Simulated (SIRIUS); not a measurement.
Ca: equation of state with LDA

The system is Ca.

```xyz
1
Lattice="0.0000 2.7942 2.7942 2.7942 0.0000 2.7942 2.7942 2.7942 0.0000" Properties=species:S:1:pos:R:3 pbc="T T T"
Ca    0.0000    0.0000    0.0000
```

```yaml
Program: SIRIUS 7.12.0
Task: equation of state
Functional: LDA
Potentials_or_basis: all-electron FP-LAPW
Cutoff: 144 eV
Basis: apw+lo standard
k_mesh: 8 × 8 × 8
Occupations: fermi-dirac, width 0.05 eV
Spin: no spin polarisation
Muffin_tin_radii: Ca 2.4 bohr
Basis_cutoff_gk_cutoff: 3.25 1/bohr
Cutoff_of_density_and_potential_pw_cutoff: 20 1/bohr
lmax_of_the_basis: 10
lmax_of_density_and_potential: 8
Valence_relativity: iora
Core_states: Ca 1s2s2p
Local_orbitals_radial_functions: Ca 12
Smallest_sphere_radius_times_basis_cutoff: 7.8
```

```yaml
Equilibrium_volume: "37.68 Å³/atom (rough: see the caveat)"
Bulk_modulus: 17.4 GPa (rough)
```

Energy against volume, from the lowest point:
```tsv
volume (Å³/atom)	energy (meV/atom)
41.014	0.00
41.886	8.36
42.759	17.61
43.632	28.72
44.504	41.12
45.377	54.62
46.250	69.09
```

All runs of the series together: 110 s on 1 thread of AMD EPYC 7R43 64-Core Processor (Zen 3), with other jobs on the host.

Caveat: the minimum lies near or beyond the end of the volumes run; the fit is doubtful: noisy points or a state that changes with volume.
